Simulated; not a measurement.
# CaB₂H₁₂O₁₀: field gradients at two levels of theory

Cell: an entry of the Crystallography Open Database (COD), its atoms then relaxed with PBE in this cell.

```cif
data_CaB2H12O10
_symmetry_space_group_name_H-M 'P2/c'
_symmetry_Int_Tables_number 13
_cell_length_a 8.0120
_cell_length_b 6.6490
_cell_length_c 8.0060
_cell_angle_alpha 90.000
_cell_angle_beta 104.210
_cell_angle_gamma 90.000
loop_
_atom_site_label
_atom_site_type_symbol
_atom_site_symmetry_multiplicity
_atom_site_Wyckoff_symbol
_atom_site_fract_x
_atom_site_fract_y
_atom_site_fract_z
Ca Ca 2 e 0.0000 0.0296 0.2500
B B 4 g 0.1838 0.7253 0.0674
H7 H 4 g 0.6641 0.1678 0.6966
H11 H 4 g 0.6470 0.7685 0.5852
H15 H 4 g 0.9191 0.6602 0.9874
H19 H 4 g 0.6352 0.6724 0.9256
H23 H 4 g 0.6232 0.9070 0.9036
H27 H 4 g 0.7850 0.5204 0.7580
O31 O 4 g 0.2246 0.5167 0.1260
O35 O 4 g 0.9956 0.7754 0.0331
O39 O 4 g 0.2274 0.7481 0.8994
O43 O 4 g 0.2689 0.8820 0.1908
O47 O 4 g 0.4206 0.2068 0.0395
```

One atom of each set is listed.

First run. The numbers come from a DFT calculation (PBE, plane waves and PAW, scalar-relativistic, 420 eV cutoff, Γ-centred 3×4×3 k-points, Fermi–Dirac smearing 0.02 eV).

```csv
site,V_zz (10²¹ V/m²),η
Ca,-0.51,0.42
B,-0.19,0.90
H7,3.39,0.09
H11,3.12,0.08
H15,3.10,0.08
H19,3.19,0.12
H23,3.25,0.11
H27,3.64,0.06
O31,11.49,0.80
O35,10.32,0.77
O39,10.35,0.83
O43,11.24,0.74
O47,-12.52,0.84
```

Second run. The same atoms and settings, except that the functional is r2SCAN and the cutoff is 500 eV.

Question: What does the second run give?

Answer: 

```csv
site,V_zz,η,change of V_zz
Ca,-0.54,0.45,-0.03
B,-0.19,0.80,0.00
H7,3.30,0.09,-0.09
H11,3.02,0.08,-0.10
H15,3.01,0.08,-0.09
H19,3.10,0.13,-0.09
H23,3.17,0.12,-0.08
H27,3.56,0.06,-0.08
O31,11.82,0.78,+0.33
O35,10.57,0.76,+0.25
O39,10.66,0.82,+0.31
O43,11.54,0.73,+0.30
O47,-12.97,0.83,-0.45
```

The largest change of V_zz is on O47, from -12.52 to -12.97. In per cent, |V_zz| changes by +6 on Ca, -3 to -2 on H, +2 to +4 on O (all sites that start above 0.5).

The lattice is static: at room temperature water may turn and average the couplings of its hydrogen. The entry's hydrogen positions were far off; the other atoms hardly move on relaxation.
For the second run: The largest force is 0.5 eV/Å, so the atoms aren't at the calculated equilibrium and relaxing them would move these values.

Cost: of two timed runs behind this (inputs of 50 atoms), the shorter took 3.6 min of wall time and the longer 7.7 min, on one thread of Arm Neoverse V1. Launch command: `dft run input.yaml --threads 1 --pin off --max-ram 3072MiB --backend cpu --events-out ev --progress --plain --runs-dir out`. The hosts were shared, so the times are rough. The program was a development build.
